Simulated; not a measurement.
Ca4Bi2O (I4/mmm) from a database of computed structures at its r2SCAN geometry, run in a plane-wave code at 2 levels of theory. (Simulation; no magnetic order is allowed.)

The PBE+SOC input:
```yaml
crystal:
  lattice:
    - [-2.3673542865, 2.3673542865, 8.2586899028]
    - [2.3673542865, -2.3673542865, 8.2586899028]
    - [2.3673542865, 2.3673542865, -8.2586899028]
  atoms:
    - { symbol: Ca, position: [0.3368435511, 0.3368435511, 0.0] }
    - { symbol: Ca, position: [0.5, 0.0, 0.5] }
    - { symbol: Ca, position: [0.6631564489, 0.6631564489, 0.0] }
    - { symbol: Ca, position: [0.0, 0.5, 0.5] }
    - { symbol: Bi, position: [0.1404461556, 0.1404461556, 0.0] }
    - { symbol: Bi, position: [0.8595538444, 0.8595538444, 0.0] }
    - { symbol: O, position: [0.5, 0.5, 0.0] }
kpoints:
  mp_grid: { grid: [8, 8, 8] }
  band_path:
    path:
      - [0.0, 0.0, 0.0]
      - [0.0, 0.0, 0.5]
      - [0.25, 0.25, 0.25]
      - [0.0, 0.5, 0.0]
      - [0.5, 0.5, -0.5]
      - [0.27054207, 0.72945793, -0.27054207]
      - [-0.27054207, 0.27054207, 0.27054207]
      - [-0.0410841399, 0.0410841399, 0.5]
      - [0.5, 0.5, -0.0410841399]
      - [0.25, 0.25, -0.25]
    npoints: 1
hamiltonian:
  xc: pbe
scf:
  occupations: { method: fermi_dirac, width: 0.02 }
  n_extra_bands: 10
magnetization:
  noncollinear: true
  spin_orbit: true
output:
  forces: true
  stress: true
  eigenvalues: true
  write_density: true
  write_potential: true
  elf: true
  volumetric_format: npy
```

Main results, then, where recorded, the levels near the gap in eV from the Fermi energy (columns number the bands from 0), one row a point of the path (Γ, X, P, N, M, S, S₀, R, G, Γ–M (0.50)):
```
Crystal: 7 atoms, lattice volume = 185.139 Å³
Symmetry: 16 space group operations + 16 with time reversal
Magnetic group: BNS 139.532 (UNI 1192)
```
```
Basis set: ecut = 420 eV, 3587 PW (Γ), FFT grids on a1−a2, a2, a1+a3
k-points: 59 of 512
SCF converged after 11 iterations
Free energy (F): -32719.865847 eV
Fermi energy:    9.296017 eV
--- Forces (eV/Å), atoms counted from 1 ---
  atom   1  Ca      0.00000      0.00000    -0.01822
  atom   2  Ca      0.00000      0.00000      0.00000
  atom   3  Ca      0.00000      0.00000      0.01822
  atom   4  Ca      0.00000      0.00000      0.00000
  atom   5  Bi      0.00000      0.00000      0.07473
  atom   6  Bi      0.00000      0.00000    -0.07473
  atom   7  O       0.00000      0.00000      0.00000
--- Stress (GPa, compression-positive) ---
        0.785958       0.000000       0.000000
        0.000000       0.785958       0.000000
        0.000000       0.000000       0.788895
  P = ⅓ Tr σ = 0.7869 GPa (7.869 kbar)
```
```tsv
band_68	band_69	band_70	band_71	band_72	band_73	band_74	band_75	band_76	band_77	band_78	band_79	band_80	band_81
-1.940	-1.940	-1.118	-1.118	-0.178	-0.178	-0.148	-0.148	0.570	0.570	0.685	0.685	0.774	0.774
-2.442	-2.442	-2.176	-2.176	-1.814	-1.814	-1.617	-1.617	0.616	0.616	0.961	0.961	1.654	1.654
-2.454	-2.454	-2.122	-2.122	-1.846	-1.846	-1.642	-1.642	0.777	0.777	0.786	0.786	1.638	1.638
-2.372	-2.372	-2.046	-2.046	-1.438	-1.438	-1.196	-1.196	1.181	1.181	1.438	1.438	1.753	1.753
-1.721	-1.721	-1.316	-1.316	-0.993	-0.993	-0.507	-0.507	0.149	0.149	0.466	0.466	1.010	1.010
-2.410	-2.410	-2.011	-2.011	-1.429	-1.429	-1.167	-1.167	1.097	1.097	1.484	1.484	1.538	1.538
-2.410	-2.410	-2.011	-2.011	-1.429	-1.429	-1.167	-1.167	1.097	1.097	1.484	1.484	1.538	1.538
-2.471	-2.471	-2.163	-2.163	-1.807	-1.807	-1.613	-1.613	0.632	0.632	1.001	1.001	1.676	1.676
-2.471	-2.471	-2.163	-2.163	-1.807	-1.807	-1.613	-1.613	0.632	0.632	1.001	1.001	1.676	1.676
-1.876	-1.876	-1.067	-1.067	-0.870	-0.870	-0.331	-0.331	0.273	0.273	0.628	0.628	0.995	0.995
```

With PBE+SOC the valence top lies at Γ and the conduction bottom at M, 0.30 eV higher; the smallest vertical gap, at Γ–M (0.50 of the way from Γ), is 0.60 eV.

PBE0. Against the first input these blocks differ (the band path and keys that only write files left aside):
```yaml
kpoints:
  mp_grid: { grid: [4, 4, 4] }
hamiltonian:
  xc: pbe0
scf:
  occupations: { method: fixed }
  n_extra_bands: 5
```
(magnetization left out)

```
Basis set: ecut = 420 eV, 3587 PW (Γ), FFT grids on a1+a3, a2+a3, a3
k-points: 13 of 64
hybrid outer 1: dexx = +6.485e-2 eV, tail = 1.33e-4 eV
hybrid outer 2: dexx = +1.759e-5 eV, tail = 4.84e-8 eV, Δε = 4.78e-3 eV, ΔF = 2.87e-3 eV/Å
hybrid SCF converged: 2 outer / 15 inner (+5 warm-up)
Free energy (F): -32641.948919 eV
Fermi energy:    8.012759 eV
--- Forces (eV/Å), atoms counted from 1 ---
  atom   1  Ca      0.00000      0.00000    -0.01374
  atom   2  Ca      0.00000      0.00000      0.00000
  atom   3  Ca      0.00000      0.00000      0.01374
  atom   4  Ca      0.00000      0.00000      0.00000
  atom   5  Bi      0.00000      0.00000      0.01136
  atom   6  Bi      0.00000      0.00000    -0.01136
  atom   7  O       0.00000      0.00000      0.00000
--- Stress (GPa, compression-positive) ---
        0.179663       0.000000       0.000000
        0.000000       0.179663       0.000000
        0.000000       0.000000       0.135543
  P = ⅓ Tr σ = 0.1650 GPa (1.650 kbar)
```
```tsv
band_34	band_35	band_36	band_37	band_38	band_39	band_40
-0.944	-0.015	0.000	0.000	2.546	2.690	2.713
-2.160	-1.777	-1.760	-1.204	2.602	3.036	3.560
-1.934	-1.934	-1.728	-1.243	2.805	2.805	3.649
-1.925	-1.194	-0.961	-0.843	3.307	3.729	3.758
-0.710	-0.710	-0.412	-0.412	2.082	2.414	3.301
-2.021	-1.114	-0.944	-0.853	3.185	3.474	3.776
-2.021	-1.114	-0.944	-0.853	3.185	3.474	3.776
-2.223	-1.765	-1.715	-1.206	2.622	3.083	3.580
-2.223	-1.765	-1.715	-1.206	2.622	3.083	3.580
-0.860	-0.860	-0.178	-0.178	2.222	2.601	3.176
```

The PBE0 gap is indirect, 2.08 eV (Γ to M), below the direct gap of 2.40 eV at Γ–M (0.50 of the way from Γ). The mean stress, +0.2 GPa, is small, and the program warns that its thresholds are loose for a hybrid's stress.

The hybrids run on coarser meshes, which limits their stresses and small splittings of levels.

Totals of different functionals, or with and without spin-orbit coupling, can't be compared.

Only the levels marked +SOC include spin-orbit coupling.

Run times: 5 timed runs behind this (inputs of 7 atoms) needed 14 s to 3.1 min of wall time each (median 86 s), on 4 threads of Arm Neoverse V1. Among them: PBE band structure, 14 s; PBE relaxation, 30 s; r2SCAN relaxation, 86 s; PBE0 single point, 3.1 min. Launch command: `dft run input.yaml --threads 4 --pin off --max-ram 5529MiB --backend cpu --events-out ev --progress --plain --runs-dir out`. This isn't a like-for-like benchmark. The hosts were shared with other jobs. The program was a development build.
